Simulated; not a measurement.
A 4-atom cell of AlN started from a crystallographic database: a zone-centre phonon calculation by perturbation theory (PBEsol). The geometry is the PBEsol minimum.

Input (YAML):
```yaml
crystal:
  lattice:
    - [3.1138044487, 0.0, 0.0]
    - [-1.5569022243, 2.696633755, 0.0]
    - [0.0, 0.0, 4.9836780362]
  atoms:
    - { symbol: Al, position: [0.3333333333, 0.6666666667, -0.0009912529] }
    - { symbol: Al, position: [0.6666666667, 0.3333333333, 0.4990087471] }
    - { symbol: "N", position: [0.3333333333, 0.6666666667, 0.3809912529] }
    - { symbol: "N", position: [0.6666666667, 0.3333333333, 0.8809912529] }
kpoints:
  mp_grid: { grid: [9, 9, 4] }
hamiltonian:
  xc: pbesol
scf:
  occupations: { method: fixed }
phonons:
  method: dfpt
  dielectric: true
  qpoints: [[0, 0, 0]]
  rigid_motions: translations
```

Command: `dft run input.yaml --threads 2 --pin off --max-ram 2211MiB --backend cpu --events-out ev --progress --plain --runs-dir out`. Wall time 11 s on 2 threads of AMD EPYC 9R45 96-Core Processor (Zen 5), on a shared host; peak host memory 0.58 GiB.

Main lines of the log:
```
Functional definition: PBEsol
Crystal: 4 atoms, lattice volume = 41.847 Å³
Basis set: ecut = 420 eV, 809 PW (Γ)
Bands: 12, of which v1, the nominal top of the filled ones, is band 8 counted from 1 (7 counted from 0)
Symmetry: 12 space group operations
k-points: 95 of 324 (irreducible under 2 space group operations, time reversal used)
SCF iter   1: HF=-1811.930529 eV  Δρ=1.04e-2  dr2=4.79e-2
SCF iter   2: HF=-1811.918657 eV  Δρ=4.39e-3  dr2=6.17e-3
SCF iter   3: HF=-1811.916738 eV  Δρ=6.25e-4  dr2=8.72e-5
SCF iter   4: HF=-1811.916744 eV  Δρ=6.13e-5  dr2=5.77e-7
SCF iter   5: HF=-1811.916744 eV  Δρ=8.14e-6  dr2=1.09e-8
SCF iter   6: HF=-1811.916744 eV  Δρ=7.18e-7  dr2=8.60e-11
SCF 1 converged in 6 iterations: F = -1811.916744 eV  dr2 = 8.60e-11
SCF 1 converged in 4 iterations: F = -1811.920339 eV  dr2 = 4.35e-9
WARN: field response: ε∞ stands inside a basis, on 10×10×4 points; the force constants stand on the 9×9×4 k-mesh, whose period is 12.40 times the interband length at k = (0.0000, 0.0000, 0.0000), direct gap 4.094 eV, under 14 […]
SCF converged after 6 iterations
Free energy (F): -1811.916744 eV
Fermi energy:    7.040406 eV
--- Phonons (Γ-DFPT): 4 representative perturbations + reference, on 95 of 324 k-points ---
  Γ frequencies (cm⁻¹): 0.00 0.00 0.00 234.98 234.98 541.73 605.32 650.84 650.84 662.23 662.23 712.18
  ε∞ (high-frequency dielectric tensor):
        4.495293     0.000000     0.000000
        0.000000     4.495293     0.000000
        0.000000     0.000000     4.726613
  ε⁰ (static dielectric tensor: ions relaxed, cell fixed):
        8.209849     0.000000     0.000000
        0.000000     8.209849     0.000000
        0.000000     0.000000     9.765922
  ε⁰ − ε∞ (ionic part):
        3.714556     0.000000     0.000000
        0.000000     3.714556     0.000000
        0.000000     0.000000     5.039308
  Born effective charges Z* (e; rows j = field, columns β = displacement):
    site 0:
         2.52721    0.00000    0.00000
         0.00000    2.52721    0.00000
         0.00000    0.00000    2.69063
    site 1:
         2.52721    0.00000    0.00000
         0.00000    2.52721    0.00000
         0.00000    0.00000    2.69063
    site 2:
        -2.52721    0.00000    0.00000
         0.00000   -2.52721    0.00000
         0.00000    0.00000   -2.69063
    site 3:
        -2.52721    0.00000    0.00000
         0.00000   -2.52721    0.00000
         0.00000    0.00000   -2.69063
  ε∞ is read to err by 1.5e-2, Z* by 1.1e-2 e
  optical modes at Γ without the LO–TO term, one row a degenerate level:
      ω (cm⁻¹)  modes    IR ((D/Å)²/amu)
        234.98      2             0.0000
        541.73      1             0.0000
        605.32      1            36.2285
        650.84      2             0.0000
        662.23      2            63.9229
        712.18      1             0.0000
  optical modes at Γ + LO–TO along q̂ = [1.0000, 0.0000, 0.0000]:
      ω (cm⁻¹)  modes    IR ((D/Å)²/amu)
        234.98      2             0.0000
        541.73      1             0.0000
        605.32      1            36.2285
        650.84      2             0.0000
        662.23      1            31.9615
        712.18      1             0.0000
        894.95      1            31.9615
  optical modes at Γ + LO–TO along q̂ = [0.0000, 1.0000, 0.0000]: as above
  optical modes at Γ + LO–TO along q̂ = [0.0000, 0.0000, 1.0000]:
      ω (cm⁻¹)  modes    IR ((D/Å)²/amu)
        234.98      2             0.0000
        541.73      1             0.0000
        650.84      2             0.0000
        662.23      2            63.9229
        712.18      1             0.0000
        870.10      1            36.2285
```

The zone-centre optical frequencies run from 235 to 712 cm⁻¹, none imaginary (the rest of the zone wasn't tested). With the long-range field the highest mode reaches 895 cm⁻¹. By the program's warning the force constants, and with them frequencies and ε⁰, aren't converged on this mesh. The clamped-ion dielectric constant comes out as 4.50 along x and y, 4.73 along z. With the ions relaxed, ε⁰ is 8.2 along x and y, 9.8 along z. Born charges, averaged over directions: Al +2.58, N -2.58 e.

Calculated for a static, non-magnetic cell.
